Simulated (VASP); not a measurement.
A run of VASP 6.6.1 is set up as follows.

File INCAR:

```
SYSTEM = MnB
PREC     = Accurate       ! precision mode
ENCUT    = 520            ! plane-wave cutoff, eV
EDIFF    = 1E-7           ! SCF threshold, eV
ISMEAR   = -1             ! smearing method
SIGMA    = 0.05           ! smearing width, eV
LREAL    = .FALSE.        ! projectors in reciprocal space
LASPH    = .TRUE.         ! aspherical terms in the spheres
NELM     = 100            ! most SCF steps
ALGO     = Normal         ! electronic algorithm
ISIF     = 2              ! what is computed and relaxed
LWAVE    = .FALSE.        ! write WAVECAR
LCHARG   = .TRUE.         ! write CHGCAR
ISPIN    = 2              ! spin polarisation
MAGMOM   = 4 4 4 4 0 0 0 0 ! initial moments
LORBIT   = 11             ! projections on sites
LMAXMIX  = 4              ! l up to which the mixer works
GGA      = PE             ! functional
LELF     = .TRUE.         ! ELF
LVHAR    = .TRUE.       
NBANDS   = 46             ! bands
```

KPOINTS

```
Automatic mesh
0
G
  5 9 7
  0 0 0
```

POSCAR

```
MnB
1.0
    5.5631820000      0.0000000000      0.0000000000
    0.0000000000      2.9768500000      0.0000000000
    0.0000000000      0.0000000000      4.1472430000
Mn B
4 4
Direct
    0.8183930000      0.7519240000      0.8928530000
    0.6868270000      0.2463790000      0.3806650000
    0.3235820000      0.7511960000      0.6141880000
    0.1750380000      0.2430360000      0.1281420000
    0.9659390000      0.7507260000      0.4002130000
    0.5382400000      0.2482050000      0.8793300000
    0.4646810000      0.7500550000      0.1226550000
    0.0337900000      0.2560750000      0.6105570000
```

Potentials or basis: VASP PAW PBE potentials, release 64 (Mn_pv, B).

Command:

```console
$ cat potpaw_PBE.64/Mn_pv/POTCAR potpaw_PBE.64/B/POTCAR > POTCAR
$ mpirun -np 1 vasp_std > vasp.out
```

Q: What does it give for the site moments?

A: Mn +1.96, +1.92, +2.04; B -0.09, -0.10 μB.

Q: What does it give for the band gap on the k mesh?

A: None (metal or under the smearing width).

Forces on the atoms (eV/Å):
```
Mn   0.478 -0.108 -0.670
Mn  -0.767  0.163  0.000
Mn   0.192 -0.080  0.766
Mn   0.239  0.288 -0.411
B    0.035  0.041 -0.408
B   -0.407  0.090  0.433
B    0.123 -0.112 -0.434
B    0.107 -0.282  0.724
```

Timing: the PBE single point behind this (8 atoms in its input) took 17 min (wall time) on one MPI rank of Intel Xeon Platinum 8259CL (Skylake/Cascade Lake). The host was shared with other jobs.
